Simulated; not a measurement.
**CsClO3: properties at the relaxed cell**

One table from this session's results is given with a row withheld; the runs are named, their logs left out.

Computed with an electronic-structure code (DFT PBEsol, scalar-relativistic, plane waves, PAW, unless a step's input says otherwise).

### The structure to begin with

Symmetry: R3m, No. 160, trigonal system. The conventional cell has a = 6.366 Å, b = 6.366 Å, c = 8.326 Å, α = 90.00°, β = 90.00°, γ = 120.00°. Around Cs (site symmetry 3m) lie 12 O at 3.21 to 3.58 Å. Cl (site symmetry 3m) is surrounded by 3 O at 1.50 Å. O (site symmetry m) has 1 Cl at 1.50 Å in its first shell of neighbours.

Structure file:

```xyz
5
Lattice="3.1829 1.8377 2.7753 -3.1829 1.8377 2.7753 0.0000 -3.6753 2.7753" Properties=species:S:1:pos:R:3 pbc="T T T"
Cs    0.0000    0.0000    0.0138
Cl    0.0000    0.0000    3.8763
O     1.2048   -0.6956    3.3072
O     0.0000    1.3912    3.3072
O    -1.2048   -0.6956    3.3072
```

It is the result of an earlier relaxation at this level (volume 19.48 Å³/atom; gap on the mesh: 5.20 eV).

The first run:

Contents of input.yaml:

```yaml
crystal:
  lattice:
    - [3.1507654556, 1.8190952839, 2.7472233659]
    - [-3.1507654556, 1.8190952839, 2.7472233659]
    - [0.0, -3.6381905679, 2.7472233658]
  atoms:
    - { symbol: Cs, position: [0.0016539436, 0.0016539436, 0.0016539436] }
    - { symbol: Cl, position: [0.4655823555, 0.4655823555, 0.4655823555] }
    - { symbol: O, position: [0.5233937378, 0.1448762253, 0.5233937378] }
    - { symbol: O, position: [0.5233937378, 0.5233937378, 0.1448762253] }
    - { symbol: O, position: [0.1448762253, 0.5233937378, 0.5233937378] }
basis:
  ecutwfc: 420
kpoints:
  mp_grid: { grid: [6, 6, 6] }
hamiltonian:
  xc: pbesol
scf:
  occupations: { method: gaussian, width: 0.02 }
output:
  forces: true
  stress: true
  eigenvalues: true
relax:
  adjacent_minimum: "off"
  f_tol: 0.01
  max_steps: 30
  cell: { stress_tol: 0.1, fix: [volume] }
```

On the command line:

```sh
$ dft run input.yaml --threads 1 --pin off --max-ram 2560MiB --backend cpu --events-out ev --progress --plain --runs-dir out
```

Steps of the session up to this table: Point at V/V0 = 0.97; Point at V/V0 = 1.03; Point at V/V0 = 0.94; Point at V/V0 = 1.06.

One table of the session follows, with a row left open; its other results are not shown here.

It belongs to the step «Equation of state». 

| volume (Å³/atom) | energy above the lowest point (meV/atom) | pressure (GPa) | gap on the mesh (eV) |
| --- | --- | --- | --- |
| 18.311 | 3.8 | 1.13 | 5.09 |
| 18.895 | 0.9 | 0.51 | 5.14 |
| 19.479 | 0.0 | -0.01 | 5.20 |
| 20.064 | ? | ? | ? |
| 20.648 | 2.5 | -0.70 | 5.29 |

Estimate the missing values for volume (Å³/atom) = 20.064.

Worked estimate for «energy above the lowest point (meV/atom)». A straight line through the neighbours (19.479, 0.0) and (20.648, 2.5) gives 0.0 + (2.5 − 0.0) × (20.064 − 19.479) / (20.648 − 19.479) = 1.3; a parabola fitted to 3 rows on both sides gives 0.5.

**Answer.** energy above the lowest point (meV/atom): 0.7; pressure (GPa): -0.40; gap on the mesh (eV): 5.24. In «energy above the lowest point (meV/atom)» the line misses by +0.6 and the parabola by -0.2.

Wall times with 5 atoms in the input, where recorded: PBEsol cell relaxation, 33 s; PBEsol fixed-volume relaxation (4 runs), 32 to 36 s each. They ran on one thread of Arm Neoverse V2. Each time covers all that its run computed. The hosts were shared, so the times are rough. The program was a development build.
